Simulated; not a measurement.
**AgBiS$_{2}$: quadrupole couplings from first principles**

```yaml
crystal:
  lattice:
    - [2.02487, 1.16906, 6.36969]
    - [-2.02487, 1.16906, 6.36969]
    - [0.00000, -2.33812, 6.36969]
  atoms:
    - { symbol: Ag, position: [0.50000, 0.50000, 0.50000] }
    - { symbol: Bi, position: [0.00000, 0.00000, 0.00000] }
    - { symbol: S, position: [0.24741, 0.24741, 0.24741] }
    - { symbol: S, position: [0.75259, 0.75259, 0.75259] }
```

Atoms are numbered in the order listed.

The cell is the one relaxed in the Materials Project (mp-29678), not relaxed further here; entries there can be hypothetical.

Levels of theory: DFT, PBEsol, all-electron PAW with datasets made for the crystal, scalar-relativistic; DFT, PBEsol, PAW with the program's default frozen-core files, scalar-relativistic.

For the crystal-made all-electron datasets (AE datasets): a Γ-centred 8×8×8 k mesh, Fermi–Dirac smearing of 0.03 eV, cutoff 260 eV (chosen by the program for this cell), no spin polarisation. PAW takes a cutoff of 420 eV at this cell (files made with PBE, cores remade for this functional). The runs share mesh, smearing and spin set-up.

Spin–orbit coupling is left out, which moves gradients at and beside heavy atoms by some per cent and at worst by a factor of two.

Vzz is the principal value of largest size of the traceless field-gradient tensor, in 10²¹ V/m², and η = (Vxx − Vyy)/Vzz with |Vzz| ≥ |Vyy| ≥ |Vxx|.

| site | site symmetry | Vzz (η), AE datasets | Vzz (η), PAW |
| --- | --- | --- | --- |
| Ag1 | -3m | 0.72 (η = 0.00) | 0.72 (η = 0.00) |
| Bi2 | -3m | 2.66 (η = 0.00) | 2.62 (η = 0.00) |
| S3 | 3m | -0.26 (η = 0.00) | -0.27 (η = 0.00) |

The Cartesian tensor at Bi2 from AE datasets, in 10²¹ V/m²:

```
-1.33  0.00  0.00
 0.00 -1.33  0.00
 0.00  0.00  2.66
```

Of two timed runs behind this (inputs of 4 atoms), the shorter took 41 s of wall time and the longer 44 s, on one thread of Arm Neoverse V1. Launch command: `dft run input.yaml --threads 1 --pin off --max-ram 4096MiB --backend cpu --events-out ev --progress --plain --runs-dir out`. The hosts were shared with other jobs. The program was a development build.
